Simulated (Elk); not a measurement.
## TmBi: computed DOS

```
Tm Bi
1.0
     0.00000    3.12004    3.12004
     3.12004    0.00000    3.12004
     3.12004    3.12004    0.00000
Tm Bi
1 1
Cartesian
  3.1200 3.1200 3.1200
  0.0000 0.0000 0.0000
```

The cell is the one relaxed in the Materials Project (mp-23234), not relaxed further here; entries there can be hypothetical.

Semilocal functionals without a Hubbard term describe localised f shells poorly; where the shell is localised, the real material differs.

Runs of this kind can end on a higher state of the open shell or of the magnetic order, so this needn't be the ground state of the method.

No spin–orbit coupling, which matters for the heavy atoms here.

Level of theory: DFT, PBE, all-electron APW+lo, Dirac cores, scalar-relativistic bands in Elk 11.2.3 with local patches.

Sampling and basis: a Γ-centred 8×8×8 k mesh, Fermi–Dirac smearing of 0.0272 eV, R·Kmax = 8 on the mean sphere radius, lmax = 10, spin-polarised from start moments Tm1 up, ending with a cell moment of 1.44 μB; no run of a second program bears this one out, and levels, gaps and moments can depend on Elk's basis and start.

States per eV and cell, averaged over 0.6 eV, from -11.3 to 6.4 eV, with energies (bin centres) from the Fermi level; empty bins are left out. The partial columns, the largest 4 alone, are parts inside the muffin-tin spheres by angular momentum, or the part between the spheres (interstitial), summed over atoms of an element and both spins.

```
E (eV)  spin-up  spin-down  Tm f  interstitial  Tm d  Bi p
 -11.1     0.01       0.01  0.00          0.01  0.00  0.00
 -10.5     0.23       0.22  0.00          0.13  0.00  0.00
 -10.0     1.19       1.18  0.00          0.54  0.03  0.00
  -9.4     0.30       0.31  0.00          0.13  0.01  0.00
  -3.6     0.17       0.14  0.00          0.17  0.01  0.08
  -3.0     0.73       0.64  0.04          0.74  0.05  0.39
  -2.4     1.83       0.73  1.19          0.76  0.05  0.42
  -1.9     1.61       0.40  1.10          0.48  0.05  0.30
  -1.3     9.43       1.37  8.70          1.08  0.20  0.73
  -0.7     2.49       5.59  5.39          1.23  0.36  1.00
  -0.1     0.78       6.54  6.07          0.58  0.16  0.44
   0.5     0.20       1.79  1.47          0.23  0.07  0.20
   1.0     0.09       0.12  0.03          0.08  0.03  0.05
   1.6     0.18       0.15  0.01          0.18  0.10  0.02
   2.2     0.44       0.36  0.01          0.42  0.26  0.04
   2.8     0.76       0.68  0.02          0.72  0.50  0.06
   3.3     0.88       0.87  0.02          0.82  0.62  0.06
   3.9     1.73       1.49  0.02          1.30  1.37  0.09
   4.5     1.46       1.62  0.01          1.06  1.64  0.11
   5.1     1.57       1.33  0.02          1.03  1.43  0.18
   5.7     1.36       1.70  0.02          1.17  1.32  0.15
   6.2     0.70       0.79  0.01          0.63  0.50  0.08
```

**Question.** Which of the resolved shells contributes most within 0.3 eV of the Fermi level?

**Answer.** Tm f, with 83 % of all states there; Bi p follows with 6 %.

**Question.** Where is the centre of the filled Tm f states between -15 eV and the top of the filled states?

**Answer.** -1.02 eV from the Fermi level.

The Elk run behind this (2 atoms in its input) took 4.7 min of wall time on one thread (processor not recorded).
